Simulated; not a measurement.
# Cancellation of cutoff errors in TiO

These are results of DFT PBEsol, scalar-relativistic, plane waves, PAW, not measurements.

```
CELL_PARAMETERS angstrom
4.98909 0.00000 0.00000
-2.49454 4.32068 0.00000
0.00000 0.00000 2.87331
ATOMIC_POSITIONS crystal
Ti 0.66667 0.33333 0.50000
Ti 0.33333 0.66667 0.50000
Ti 0.00000 0.00000 0.00000
O 0.60556 0.60556 0.00000
O 0.39444 0.00000 0.00000
O 0.00000 0.39444 0.00000
```

| Quantity | Value |
| --- | --- |
| Γ-centred k-mesh | 12×12×12 |
| occupation rule | Gaussian smearing, 0.1 eV |
| spin treatment | unpolarised |

A second cell has all atoms moved and the lattice slightly strained:

```yaml
crystal:
  lattice:
    - [5.01217, 0.05238, 0.02879]
    - [-2.46072, 4.23467, -0.06183]
    - [0.01658, -0.03154, 2.86426]
  atoms:
    - { symbol: Ti, position: [0.66354, 0.31113, 0.50584] }
    - { symbol: Ti, position: [0.33488, 0.66835, 0.53670] }
    - { symbol: Ti, position: [0.98560, 0.00308, 0.00932] }
    - { symbol: O, position: [0.61288, 0.60815, 0.99074] }
    - { symbol: O, position: [0.39681, 0.01338, 0.02384] }
    - { symbol: O, position: [0.99759, 0.39077, 0.97419] }
```

It ran on a 8×8×10 mesh, another than the first cell's, which shifts the difference by nearly the same amount at every cutoff. Both were run at several values of the cutoff; energies per atom at zero smearing, errors against the largest value (600 eV), which isn't proved converged itself.

```
cutoff error, first cell (meV) error, second cell (meV)
200 eV                  5572.78                   5630.09
250 eV                  1469.50                   1442.31
300 eV                   317.52                    313.25
350 eV                    54.38                     54.42
420 eV                     3.80                      3.80
```

Question: At the largest value the second cell lies 72.62 meV/atom above the first. What is the error of that difference at each value, and where does each quantity come within 1 meV/atom?

Answer: The error of the difference is the second cell's error less the first's:
```csv
cutoff,difference (meV),its error (meV)
200 eV,129.93,57.30
250 eV,45.44,-27.19
300 eV,68.36,-4.27
350 eV,72.67,0.04
420 eV,72.63,0.00
```

No value below the largest brings the first cell's total energy within 1 meV/atom, while the difference is there from 350 eV on. Most of the error cancels, by a factor of about 97 in the median. A missing short wave mostly misdescribes the region near each nucleus, which both cells share; what doesn't cancel comes largely from the change of volume and bonding.

This form isn't the usual stable structure of the compound.

6 further runs of this set aren't shown.

Time and hardware: 12 timed runs behind this (PBEsol single point; inputs of 6 atoms) needed 19 s to 2.9 min of wall time each (median 50 s), on one thread of Arm Neoverse V2 or Intel Xeon at 2.5 GHz (Skylake/Cascade Lake). Launch command: `dft run input.yaml --threads 1 --pin off --max-ram 2560MiB --backend cpu --events-out ev --progress --plain --runs-dir out`. The hosts were shared, and the program was a development build.
